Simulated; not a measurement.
Crystal: NaFeAs.

```
As Fe Na
1.0
     3.87677    0.00000    0.00000
     0.00000    3.87677    0.00000
     0.00000    0.00000    7.32217
As Fe Na
2 2 2
Cartesian
  0.0000 1.9384 5.7573
  1.9384 0.0000 1.5649
  1.9384 1.9384 0.0000
  0.0000 0.0000 0.0000
  1.9384 0.0000 4.7068
  0.0000 1.9384 2.6154
```

The cell is a database's computed one.

| Quantity | Value |
| --- | --- |
| Program | unnamed code |
| Task | relaxation of cell and atoms |
| Functional | BLYP |
| Dispersion | D4 |
| Potentials or basis | built-in PAW |
| Cutoff | 420 eV (not typed: the program's choice for these potentials) |
| k mesh | 7 × 7 × 4 |
| Occupations | fermi-dirac, width 0.05 eV |
| Spin | collinear spin, ferromagnetic start |
| Starting moments | [0.0, 0.0, 3.0, 3.0, 0.0, 0.0] μB |

At the start: volume 18.34 Å³/atom.

Q: How do energy, volume and symmetry change on relaxing?

A: It ends after 8 steps and the volume is 17.30 Å³/atom (-5.7 %); space group P4/nmm (No. 129, to 0.05 Å); moment 2.58 μB per cell.

Step by step:
```tsv
step	energy change (eV)	largest force (eV/Å)	volume (Å³)
1	0.0000	0.3724	110.05
2	-0.0614	0.2488	106.04
3	-0.0932	0.1562	103.21
4	-0.1002	0.0335	103.61
5	-0.1020	0.0113	104.30
6	-0.1025	0.0106	103.97
7	-0.1026	0.0007	103.80
8	-0.1015	0.0007	103.80
```

Final structure:
```
CELL_PARAMETERS angstrom
3.79433 0.00000 0.00000
0.00000 3.79433 0.00000
0.00000 0.00000 7.20963
ATOMIC_POSITIONS crystal
As 0.00000 0.50000 0.79474
As 0.50000 0.00000 0.20526
Fe 0.50000 0.50000 0.00000
Fe 0.00000 0.00000 0.00000
Na 0.50000 0.00000 0.64108
Na 0.00000 0.50000 0.35892
```

Caveat: the plane-wave basis is chosen anew once the cell has moved, so the energies of steps on either side of that aren't comparable; only a ferromagnetic start was run, and an antiferromagnetic order may lie lower in energy; the PAW data sets come from PBE, with cores solved anew for the run's functional, which leaves a small shift of forces and pressure.

Run time: the BLYP+D4 cell relaxation behind this (6 atoms in its input) took 97 s on 2 threads of Intel Xeon Platinum 8259CL (Skylake/Cascade Lake), with a peak memory of 0.65 GiB. Command: `dft run input.yaml --threads 2 --pin off --max-ram 5632MiB --backend cpu --events-out ev --progress --plain --runs-dir out`. The host was shared, and the program was a development build.
